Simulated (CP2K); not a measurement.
Runs of CP2K 2026.2 on ZrO2. Symmetry: P4_2/mnm, No. 136, tetragonal system. The conventional cell has a = 4.868 Å, b = 4.868 Å, c = 3.259 Å, α = 90.00°, β = 90.00°, γ = 90.00°. Around Zr (site symmetry mmm) lie 6 O at 2.10 to 2.11 Å. O (site symmetry m2m) is surrounded by 3 Zr at 2.10 to 2.11 Å. Measurements of this composition are mostly on another form, of space group No. 14.

```csv
task,level,points a segment of the path (NPOINTS),bands added on the path,gap on the mesh (eV),pressure (GPa),largest force (eV/Å)
single point,HLE16,-,-,3.75,-25.9,0.68
single point,BLYP,-,-,(c),10.1,(b)
band structure,LDA,10,4,3.45,-3.0,0.08
band structure,r2SCAN,10,4,(a),2.5,0.06
single point,OLYP,-,-,3.69,4.6,0.12
band structure,PBEsol,10,4,3.51,0.1,0.07
```

Alike in all rows: potentials or basis POTENTIAL_UZH Zr GTH-PBE-q12, O GTH-PBE-q6; DZVP-MOLOPT-PBE-GTH basis; no spin polarisation; cell as given; k mesh 6 × 6 × 8; smearing fermi-dirac 0.05 eV.

Task: Estimate the missing entries.

Result: (a) 4.07; (b) 0.04; (c) 3.59.

Caveats: the potentials were made for another functional, which shifts forces and pressure; the basis of atomic orbitals isn't converged, which shifts pressures, moduli and gaps; the potentials were made for a functional far from this one (some runs).

A k mesh can miss the band edges, and the runs leave out spin-orbit coupling on Zr.

Runs at the PBE level aren't shown here.

Wall time of the runs with 6 atoms in the input: OLYP single point, 74 s; BLYP single point, 75 s; LDA band structure, 76 s; PBEsol band structure, 78 s; HLE16 single point, 97 s; r2SCAN band structure, 3.4 min. They ran on one thread of Arm Neoverse V1. Launch command of the longest: `OMP_NUM_THREADS=1 cp2k.psmp -i zro2_bands.inp -o zro2_bands.out`. The times give a sense of scale, and aren't a controlled comparison. The hosts were shared with other jobs.
